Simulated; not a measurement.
Relax this structure to zero stress and force, keeping its symmetry:

```
Tl F
1.0
    -1.88550    1.88550    3.05750
     1.88550   -1.88550    3.05750
     1.88550    1.88550   -3.05750
Tl F
1 1
Direct
  0.00000 0.00000 0.00000
  0.50000 0.50000 0.00000
```

These are results of DFT PBE+D3(BJ), scalar-relativistic, plane waves, PAW, not measurements.

Settings: cutoff 420 eV, Γ-centred mesh 10×10×10 on the computed 2-atom cell, Gaussian smearing of 0.02 eV; no spin polarisation.

Question: What does it relax to?

Answer: The volume goes up by 1.71 Å³/atom to 23.45 Å³/atom, and the energy falls by 54.8 meV/atom. Final structure:
```yaml
crystal:
  lattice:
    - [-2.02346, 2.02346, 2.86330]
    - [2.02346, -2.02346, 2.86330]
    - [2.02346, 2.02346, -2.86330]
  atoms:
    - { symbol: Tl, position: [0.00000, 0.00000, 0.00000] }
    - { symbol: F, position: [0.50000, 0.50000, 0.00000] }
```

Course of the relaxation (steps run on the plane waves of an earlier cell, and the basis is chosen afresh near the end, so energy and pressure can step there; trial steps that raised the energy were taken back; energies are free energies):

| step | E − E_final (meV/atom) | P (GPa) | V (Å³/atom) |
| --- | --- | --- | --- |
| 1 | 54.8 | 2.25 | 21.74 |
| 2 | 18.6 | 2.83 | 23.08 |
| 3 | 37.7 | -0.09 | 25.56 |
| 4 | 21.7 | -2.44 | 24.28 |
| 5 | 12.9 | -0.32 | 23.54 |
| 6 | 10.6 | 0.11 | 23.37 |
| 7 | 10.4 | 0.11 | 23.34 |
| 8 | 10.5 | -0.01 | 23.36 |
| 9 | 1.0 | 0.60 | 23.36 |
| 10 | 0.2 | 0.19 | 23.41 |
| 11 | 0.3 | 0.02 | 23.44 |
| 12 | 0.0 | 0.03 | 23.44 |
| 13 | 0.0 | 0.00 | 23.45 |
| 14 | 0.0 | 0.00 | 23.45 |

Spin–orbit coupling is left out, which can shift energies with elements as heavy as these. An atom lies near a switch of its D3 coefficient C6 between reference coordination numbers, so the dispersion energy changes steeply there and can make or shift the minimum.

Cost: a run of the PBE+D3(BJ) cell relaxation behind this (2 atoms in its input) took 28 s of wall time on 2 threads of Arm Neoverse V1. The command was `dft run input.yaml --threads 2 --pin off --max-ram 5120MiB --backend cpu --events-out ev --progress --plain --runs-dir out`. The host was shared with other jobs. The program was a development build.
